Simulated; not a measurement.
# Two inputs for Li4Ti3O8

Cell: a Materials Project structure (computed, not necessarily an observed phase), taken as it stands.

Space group R-3m:H (No. 166); a = 5.9071, c = 14.3976 Å, γ = 120.00°.

| site | Wyckoff | site symmetry | x | y | z |
| --- | --- | --- | --- | --- | --- |
| Li1 | 9e | .2/m | 0.1667 | 0.3333 | 0.3333 |
| Li3 | 3a | -3m | 0.0000 | 0.0000 | 0.0000 |
| Ti | 9d | .2/m | 0.3333 | 0.1667 | 0.1667 |
| O8 | 6c | 3m | 0.0000 | 0.0000 | 0.2459 |
| O9 | 18h | .m | 0.6394 | 0.8197 | 0.5744 |

One atom of each set is listed; the run and its k-mesh use a cell of 15 atoms with edges of 5.89, 5.89, 5.89 Å.

Reference run. Method: Kohn–Sham DFT, PBE, plane waves and PAW (field gradients read without the response of the frozen cores, which leaves them typically 4 to 6 % off), scalar-relativistic, 420 eV cutoff, Γ-centred 5×5×5 k-points, Fermi–Dirac smearing 0.02 eV.

Q: The input is changed as follows: `hamiltonian.xc`: pbe → pbesol; `hamiltonian.dispersion`: not typed → d3bjatm. What happens to V_zz (10²¹ V/m²) and η?

A: 

| site | V_zz reference | η reference | V_zz changed | η changed |
| --- | --- | --- | --- | --- |
| Li1 | 0.077 | 0.75 | 0.076 | 0.72 |
| Li3 | -0.027 | 0.00 | -0.028 | 0.00 |
| Ti | 6.93 | 0.25 | 6.85 | 0.25 |
| O8 | -1.01 | 0.00 | -1.02 | 0.00 |
| O9 | -4.13 | 0.05 | -4.01 | 0.06 |

The largest change of V_zz is on O9, from -4.13 to -4.01. In per cent, |V_zz| changes by -1 on Ti, -3 to +1 on O (all sites that start above 0.5). The dispersion term itself leaves the density as it is. At these positions the changed run has forces up to 0.5 eV/Å, so its atoms aren't at their own equilibrium. Its pressure is -10 GPa, against -2 GPa in the reference run. SCF iterations: 8 and 9. New warnings: pseudo functional mismatch.

Timing: of two timed runs behind this (inputs of 15 atoms), the shorter took 7.6 s of wall time and the longer 11 s, on one thread of Intel Xeon 6975P-C (Granite Rapids). Launch command: `dft run input.yaml --threads 1 --pin off --max-ram 3072MiB --backend cpu --events-out ev --progress --plain --runs-dir out`. The hosts were shared, and the program was a development build.
